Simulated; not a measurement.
# Band structure of TePd

```
Te Pd
1.0
     4.15210    0.00000    0.00000
    -2.07605    3.59582    0.00000
     0.00000    0.00000    5.67190
Te Pd
2 2
Cartesian
  0.0000 2.3972 1.4180
  2.0760 1.1986 4.2539
  0.0000 0.0000 0.0000
  0.0000 0.0000 2.8359
```

Atoms are numbered in the order listed.

Conventional cell: a = 4.152 Å, b = 4.152 Å, c = 5.672 Å, α = 90.00°, β = 90.00°, γ = 120.00°. Te (atom 1) is surrounded by 6 Pd at 2.79 Å. Around Pd (atom 3) lie 6 Te at 2.79 Å and 2 Pd at 2.84 Å.

The cell is COD entry 9008909, as deposited and not checked against the literature; nothing was relaxed.

Spin polarisation is left out, and whether a magnetic state lies lower isn't shown here.

Spin–orbit coupling is left out, though it moves levels of the heavy atoms by tenths of an eV or more.

Computed with DFT, PBE, all-electron LAPW, scalar-relativistic.

Sampling and basis: a Γ-centred 11×11×7 k mesh, Fermi–Dirac smearing of 0.03 eV, basis error target 1 meV/atom, no spin polarisation.

Points in fractions of the reciprocal vectors of this cell: Γ (0, 0, 0), M (0.5, 0, 0), K (0.333, 0.333, 0), A (0, 0, 0.5), L (0.5, 0, 0.5), H (0.333, 0.333, 0.5). The path joins them by straight lines in the order Γ–M–K–Γ–A–L–H–A–L; legs that retrace an earlier one aren't tabulated. Energies are in eV from the Fermi level.

Question: Is there a gap?

Answer: none: bands cross the Fermi level, a metal.

Question: List the levels between -8 and 6 eV at the symmetry points.

Answer: 
Γ: -6.58, -5.49 (×2), -4.54, -3.73 (×2), -3.28 (×2), -2.23 (×2), -1.14 (×2), -0.33, 0.43, 1.73 (×2), 2.33, 3.33, 5.19 (×2)
M: -6.67, -5.27, -4.85, -4.45, -4.01, -3.87, -3.46, -3.08, -3.04, -2.87, -2.39, -2.23, -2.22, -1.61, 0.80, 2.19, 3.90, 3.97, 4.93, 4.95
K: -6.49, -5.61 (×2), -4.43 (×2), -3.89, -2.98 (×2), -2.92, -2.30 (×2), -2.24, -1.19 (×2), -0.51 (×2), 2.96, 5.93
A: -4.66 (×4), -4.35 (×2), -3.16 (×4), -1.89 (×2), 0.80 (×4), 4.46 (×2), 5.87 (×4)
L: -6.30 (×2), -4.65 (×2), -4.06 (×2), -3.11 (×2), -2.87 (×2), -2.68 (×2), -0.49 (×2), 0.41 (×2), 3.36 (×2)
H: -5.80 (×2), -5.12 (×2), -4.40 (×2), -3.07 (×2), -3.03 (×2), -2.37 (×2), -2.02 (×2), 2.04 (×2), 5.28 (×2), 5.60 (×2)

Cost: the run behind this (4 atoms in its input) needed 62 s on one thread (processor not recorded). Launch command: `dft run input.yaml --threads 1 --pin off --max-ram 3072MiB --backend cpu --events-out ev --progress --plain --runs-dir out`. The program was a development build.
